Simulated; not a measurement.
Input and command of a plane-wave DFT calculation:

```yaml
crystal:
  lattice:
    - [-1.897, 1.897, 5.805]
    - [1.897, -1.897, 5.805]
    - [1.897, 1.897, -5.805]
  atoms:
    - { symbol: Sr, position: [0.0, 0.0, 0.0] }
    - { symbol: Co, position: [0.75, 0.25, 0.5], spin: 3.0 }
    - { symbol: Co, position: [0.25, 0.75, 0.5], spin: 3.0 }
    - { symbol: P, position: [0.3525, 0.3525, 0.0] }
    - { symbol: P, position: [0.6475, 0.6475, 0.0] }
basis:
  ecutwfc: 420
kpoints:
  mp_grid: { grid: [6, 6, 6] }
hamiltonian:
  xc: pbe
scf:
  occupations: { method: gaussian, width: 0.1 }
  lower_state_search: "off"
output:
  forces: true
  stress: true
  eigenvalues: true
  populations: true
magnetization:
  spin_polarized: true
```

```bash
dft run input.yaml --threads 1 --pin off --max-ram 2560MiB --backend cpu --events-out ev --progress --plain --runs-dir out
```

Processor: Arm Neoverse V1, 1 thread, on a host shared with other jobs.

Problem. Estimate time, memory and problem size.

Solution. About 24 s on 1 thread of Arm Neoverse V1, on a shared host, peak memory 0.42 GiB. It solves 36 bands at 30 k points (the mesh reduced by symmetry) with about 1623 plane waves, in 17 SCF iterations.
